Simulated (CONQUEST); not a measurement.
C:

```
C
1.0
     2.52207    0.00000    0.00000
     0.00000    2.52207    0.00000
     0.00000    0.00000    3.56674
C
4
Direct
  0.00000 0.50000 0.25000
  0.50000 0.00000 0.75000
  0.00000 0.00000 0.50000
  0.50000 0.50000 0.00000
```

This isn't the form of C at room conditions, which is graphite.

Base run:

| Quantity | Value |
| --- | --- |
| Program | CONQUEST 1.3 |
| Functional | PBE |
| Potentials or basis | PseudoDojo NC PBE, DZP, grid cutoff 120 Ha |
| k mesh | 10 × 10 × 8 |
| Occupations | fermi-dirac, width 0.05 eV |
| Spin | no spin polarisation |

Its results: band gap on the k mesh 4.28 eV; pressure 7.7 GPa.

After a change of settings the same cell gave: band gap on the k mesh 5.99 eV; pressure 23.2 GPa. Which change was it?
A. potentials or basis from PseudoDojo NC PBE, DZP, grid cutoff 120 Ha to PseudoDojo NC PBE, SZP, grid cutoff 120 Ha
B. potentials or basis from PseudoDojo NC PBE, DZP, grid cutoff 120 Ha to PseudoDojo NC PBE, SZP, grid cutoff 120 Ha; k mesh from 10 × 10 × 8 to 9 × 9 × 6
C. potentials or basis from PseudoDojo NC PBE, DZP, grid cutoff 120 Ha to PseudoDojo NC PBE, SZP, grid cutoff 120 Ha; k mesh from 10 × 10 × 8 to 8 × 8 × 6
D. potentials or basis from PseudoDojo NC PBE, DZP, grid cutoff 120 Ha to PseudoDojo NC PBE, SZ, grid cutoff 120 Ha; k mesh from 10 × 10 × 8 to 8 × 8 × 6

D.

Caveats: the box holds several primitive cells, so bands are folded and the points are those of the box's own zone; the basis of atomic orbitals isn't converged, which shifts pressures, moduli and gaps; the run breaks the cell's symmetry a little; the atomic basis is small (some runs); so large a pressure means that the cell lies far from this level's equilibrium, or that cutoff or potentials fall short (some runs).

Time and hardware: 9 timed runs behind this (PBE single point) took 6.6 s to 2.8 min of wall time each (median 52 s), on one thread of various AMD EPYC and Intel Xeon processors. Launch command: `Conquest`. The hosts were shared, so the times are rough.
